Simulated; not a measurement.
Level of theory: DFT PBE, scalar-relativistic, plane waves, PAW. All cells share a 420 eV cutoff and Γ-centred k meshes spaced at most 0.3 Å⁻¹ (0.19 for metals, 2π included).

Temperature and zero-point effects are left out. The comparison covers the computed candidates alone. For metals, differences of a few meV/atom aren't resolved. Spin–orbit coupling is left out. No run is spin-polarised.

20 distinct structures were compared, and only named types are asked about.

Question: Which is lower for Re, the bcc or the alpha-gallium structure, and by how much?

Answer: The bcc structure, by 465 meV/atom. It takes 15.1 Å³/atom against 17.0.

Question: Which is lower for Re, the alpha-gallium or the samarium (9R) structure, and by how much?

Answer: The samarium (9R) structure, by 763 meV/atom. It takes 15.0 Å³/atom against 17.0.

Question: Which is lower for Re, the fcc or the omega structure, and by how much?

Answer: The fcc structure, by 115 meV/atom. It takes 15.0 Å³/atom against 15.2.

Timing: 41 of the runs behind this (PBE cell relaxation) took 2.8 s to 5.3 min of wall time each (median 41 s), on 1 to 4 threads of various AMD EPYC, Arm Neoverse and Intel Xeon processors (where recorded). Some hosts were shared with other jobs. The program was a development build.
